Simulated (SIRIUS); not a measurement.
The system is LaP.

```
La P
1.0
     0.00000    3.01250    3.01250
     3.01250    0.00000    3.01250
     3.01250    3.01250    0.00000
La P
1 1
Direct
  0.00000 0.00000 0.00000
  0.50000 0.50000 0.50000
```

* Program: SIRIUS 7.12.0
* Task: single point
* Functional: PBE
* Potentials or basis: all-electron FP-LAPW
* Cutoff: 168 eV
* Basis: apw+lo standard
* k mesh: 8 × 8 × 8
* Occupations: fermi-dirac, width 0.05 eV
* Spin: no spin polarisation

On this cell: largest force zero by symmetry; band gap on the k mesh none (metal or under the smearing width).

The same run follows on a disturbed copy (atoms moved at random):

```
La P
1.0
     0.00000    3.01250    3.01250
     3.01250    0.00000    3.01250
     3.01250    3.01250    0.00000
La P
1 1
Direct
  0.01133 0.99369 0.99740
  0.48701 0.49990 0.50433
```

Problem. What changes?

Solution. The energy (extrapolated to zero smearing) moves by +3.9 meV/atom; largest force 0.204 eV/Å; band gap on the k mesh 0.05 eV, indirect (least direct gap 0.24 eV).

Forces in eV/Å, atoms in the order of the input:
```
La   0.093 -0.125 -0.131
P   -0.092  0.124  0.130
```

Caveats: spin-orbit coupling is left out, which moves the levels of the heavy elements (some runs).

A k mesh can miss the band edges.

Time and hardware: of two timed runs behind this (PBE single point; inputs of 2 atoms), the shorter took 2.1 min of wall time and the longer 10 min, on one thread of Arm Neoverse N1. The hosts were shared with other jobs, which can slow a run.
